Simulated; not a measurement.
BaMg2P2 (P-3m1) from a database of computed structures was relaxed with 4 functionals, cell and atoms free, the symmetry of the start kept (meshes: PBE 6×6×4, r2SCAN 6×6×4, PBEsol 6×6×4, LDA 6×6×4). (Simulation; spin polarisation is off.)

The PBEsol result:
```
CELL_PARAMETERS angstrom
4.34326 0.00000 0.00000
-2.17163 3.76138 0.00000
0.00000 0.00000 7.50026
ATOMIC_POSITIONS crystal
Ba 0.00000 0.00000 0.00000
Mg 0.66667 0.33333 0.37598
Mg 0.33333 0.66667 0.62402
P 0.66667 0.33333 0.72649
P 0.33333 0.66667 0.27351
```

The symmetry is P-3m1 (No. 164, trigonal); a = 4.343 Å, c = 7.500 Å in the conventional setting, 24.51 Å³ an atom. Ba is surrounded by 6 P at 3.24 Å; Mg is surrounded by 4 P at 2.62–2.63 Å; P is surrounded by 4 Mg at 2.62–2.63 Å and 3 Ba at 3.24 Å.

Task: Order the functionals by the relaxed volume, smallest first.
A. r2SCAN
B. PBE
C. LDA
D. PBEsol

Result: C (23.82 Å³/atom), D (24.51 Å³/atom), A (25.13 Å³/atom), B (25.28 Å³/atom).

Task: How does the cell change with LDA?

Result: a = 4.302 Å, c = 7.430 Å; the volume differs by -2.8 % from PBEsol's. Ba is surrounded by 6 P at 3.21 Å; Mg is surrounded by 4 P at 2.60 Å; P is surrounded by 4 Mg at 2.60 Å and 3 Ba at 3.21 Å.

Task: What lattice does r2SCAN give?

Result: a = 4.368 Å, c = 7.606 Å; the volume differs by +2.6 % from PBEsol's. Around Ba lie 6 P at 3.29 Å; around Mg lie 4 P at 2.62–2.63 Å; around P lie 4 Mg at 2.62–2.63 Å and 3 Ba at 3.29 Å.

Task: Held at the r2SCAN cell, what mean stress do LDA and PBE find, and does its sign point to their own minimum?

Result: Yes. LDA -2.75 GPa, and its relaxed volume is -5.2 % from r2SCAN's; PBE +0.36 GPa, and its relaxed volume is +0.6 % from r2SCAN's. Compression counts positive, so a positive stress asks for a larger cell.

Wall-clock times with 5 atoms in the input: LDA single point, 4 s; PBE band structure, 4.9 s; LDA relaxation, 5 s; PBEsol relaxation, 5 s; PBE relaxation, 6 s; r2SCAN relaxation, 9.6 s. They ran on 4 threads of Arm Neoverse V2. Launch command: `dft run input.yaml --threads 4 --pin off --max-ram 5529MiB --backend cpu --events-out ev --progress --plain --runs-dir out`. The times give a sense of scale, and aren't a controlled comparison. The hosts were shared with other jobs. The program was a development build.
